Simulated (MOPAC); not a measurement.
Settings test, MOPAC on MgTe

Simulated with MOPAC 23.2.5. This is a test of settings. The cell began as a database structure and was relaxed with r2SCAN in plane waves (unnamed code). All runs are without spin polarisation.

It is cubic, F-43m (No. 216); conventional cell a = 6.466 Å, 33.80 Å³ an atom. Mg is surrounded by 4 Te at 2.80 Å; Te is surrounded by 4 Mg at 2.80 Å.

The base run uses PM7 on a cluster of 64 atoms.

```
PM7 1SCF GRADIENTS AUX(PRECISION=6) THREADS=1
crystal as a cluster of 2x2x2 conventional cells

Mg 9.699360 1 0.000000 1 -9.699360 1
Te 1.616560 1 4.849680 1 -4.849680 1
Mg 3.233120 1 0.000000 1 -9.699360 1
Te 8.082800 1 4.849680 1 -4.849680 1
Mg 6.466240 1 3.233120 1 -9.699360 1
Te 11.315920 1 8.082800 1 -4.849680 1
Mg 9.699360 1 6.466240 1 -9.699360 1
Te 1.616560 1 11.315920 1 -4.849680 1
Mg 6.466240 1 0.000000 1 -6.466240 1
Te 11.315920 1 4.849680 1 -1.616560 1
Mg 9.699360 1 3.233120 1 -6.466240 1
Te 1.616560 1 8.082800 1 -1.616560 1
Mg 9.699360 1 0.000000 1 -3.233120 1
Te 1.616560 1 4.849680 1 -11.315920 1
Mg 0.000000 1 3.233120 1 -9.699360 1
Te 4.849680 1 8.082800 1 -4.849680 1
Mg 3.233120 1 6.466240 1 -9.699360 1
Te 8.082800 1 11.315920 1 -4.849680 1
Mg 6.466240 1 9.699360 1 -9.699360 1
Te 11.315920 1 1.616560 1 -4.849680 1
Mg 0.000000 1 0.000000 1 -6.466240 1
Te 4.849680 1 4.849680 1 -1.616560 1
[... 28 lines left out ...]
Mg 0.000000 1 0.000000 1 0.000000 1
Te 4.849680 1 4.849680 1 -8.082800 1
Mg 3.233120 1 3.233120 1 0.000000 1
Te 8.082800 1 8.082800 1 -8.082800 1
Mg 6.466240 1 6.466240 1 0.000000 1
Te 11.315920 1 11.315920 1 -8.082800 1
Mg 9.699360 1 9.699360 1 0.000000 1
Te 1.616560 1 1.616560 1 -8.082800 1
Mg 0.000000 1 9.699360 1 -3.233120 1
Te 4.849680 1 1.616560 1 -11.315920 1
Mg 0.000000 1 6.466240 1 0.000000 1
Te 4.849680 1 11.315920 1 -8.082800 1
Mg 3.233120 1 9.699360 1 0.000000 1
Te 8.082800 1 1.616560 1 -8.082800 1
Tv 12.932480 1 0.000000 1 0.000000 1
Tv 0.000000 1 0.000000 1 -12.932480 1
Tv 0.000000 1 12.932480 1 0.000000 1
```

Command: `mopac run.mop`. It took 2.3 s on 1 thread of Arm Neoverse V1, on a shared host, peak memory 0.023 GiB.

It converged with a gap of 10.01 eV. MOPAC's gap is a Hartree-Fock orbital gap, usually far wider than a measured one, and its energy is the heat of formation.

Each further run moved one setting: method (Hamiltonian); CUTOFP (reach of the lattice sums in Å); cluster (size of the cluster in conventional cells). Changes are from the base run, which isn't itself converged in every setting; energies of another Hamiltonian, functional, basis or charge aren't compared.

```
                          setting  how it ended  gap change (eV)  energy change (meV/atom)  time (s)
                     method = AM1     converged            -4.84                         –       2.1
                 method = PM6-ORG       refused                –                         –      0.05
                     method = PM3     converged            -8.64                         –       3.1
                      CUTOFP = 40     converged             0.04                      -8.4       2.4
   method = PM8 (poor on purpose)       refused                –                         –      0.05
cluster = 1x1x1 (poor on purpose)       refused                –                         –      0.05
```

With method = PM6-ORG nothing was computed: the Hamiltonian has no parameters for an element here. With method = PM8 nothing was computed: the Hamiltonian has no parameters for an element here. With cluster = 1x1x1 nothing was computed: the program refuses so small a cluster.

The end of the log, shortened, for method = PM6-ORG:

```
    T2 =     0.0000000      0.0000000    -12.9324800
    T3 =     0.0000000     12.9324800      0.0000000
          CARTESIAN COORDINATES
    NO.       ATOM           X           Y           Z
          DATA ARE NOT AVAILABLE FOR ELEMENT NO. 52
          Parameters for some elements are missing
           Empirical Formula: Mg32 Te32  =    64 atoms
 *     Error and normal termination messages reported in this calculation     *
 * Parameters for some elements are missing                                   *
 * JOB ENDED NORMALLY                                                         *
 TOTAL JOB TIME:             0.01 SECONDS
 == MOPAC DONE ==
```

No spin-orbit coupling is included; it can move band edges with weight on the heavy atoms by tenths of an eV.
